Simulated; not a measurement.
Input of a run:

input.yaml

```yaml
crystal:
  lattice:
    - [3.375, 0.0, 0.0]
    - [0.0, 3.375, 0.0]
    - [0.0, 0.0, 9.832]
  atoms:
    - { symbol: Ta, position: [0.0, 0.5, 0.9224] }
    - { symbol: Ta, position: [0.5, 0.0, 0.0776] }
    - { symbol: Ta, position: [0.0, 0.5, 0.2447] }
    - { symbol: Ta, position: [0.5, 0.0, 0.7553] }
    - { symbol: Se, position: [0.0, 0.5, 0.6335] }
    - { symbol: Se, position: [0.5, 0.0, 0.3665] }
hamiltonian:
  xc: pbesol
  pseudopotentials: { kind: paw }
  hubbard: { sites: [{ species: Ta, l: d, u_eff: 5.0 }] }
kpoints:
  mp_grid: { grid: [8, 8, 3] }
  band_path:
    path:
      - [[0.0, 0.0, 0.0], [0.0, 0.5, 0.0], [0.5, 0.5, 0.0], [0.0, 0.0, 0.0], [0.0, 0.0, 0.5], [0.0, 0.5, 0.5], [0.5, 0.5, 0.5], [0.0, 0.0, 0.5]]
      - [[0.0, 0.5, 0.0], [0.0, 0.5, 0.5]]
      - [[0.5, 0.5, 0.0], [0.5, 0.5, 0.5]]
    npoints: 14
scf:
  occupations: { method: fermi_dirac, width: 0.05 }
  n_extra_bands: 15
output:
  forces: true
  stress: true
  eigenvalues: true
  fatbands: false
  write_density: true
  write_potential: true
  elf: true
  volumetric_format: npy
```

Potentials or basis: built-in PAW.

Command:

```sh
$ dft run input.yaml --threads 2 --pin off --max-ram 5632MiB --backend cpu --events-out ev --progress --plain --runs-dir out
```

(1) Predict the band gap on the k mesh.

(2) What does it give for the pressure?

Answers

(1) none (metal or under the smearing width).

(2) 1.7 GPa.

Caveat: spin-orbit coupling is left out, which moves the levels of the heavy elements; U without spin polarisation on a metal has little footing; the PAW data sets come from PBE, with cores solved anew for the run's functional, which leaves a small shift of forces and pressure.

Timing: the PBEsol+U band structure behind this (6 atoms in its input) took 48 s (wall time) on 2 threads of Intel Xeon at 2.5 GHz (Skylake/Cascade Lake), with a peak memory of 1 GiB. The host was shared, and the program was a development build.
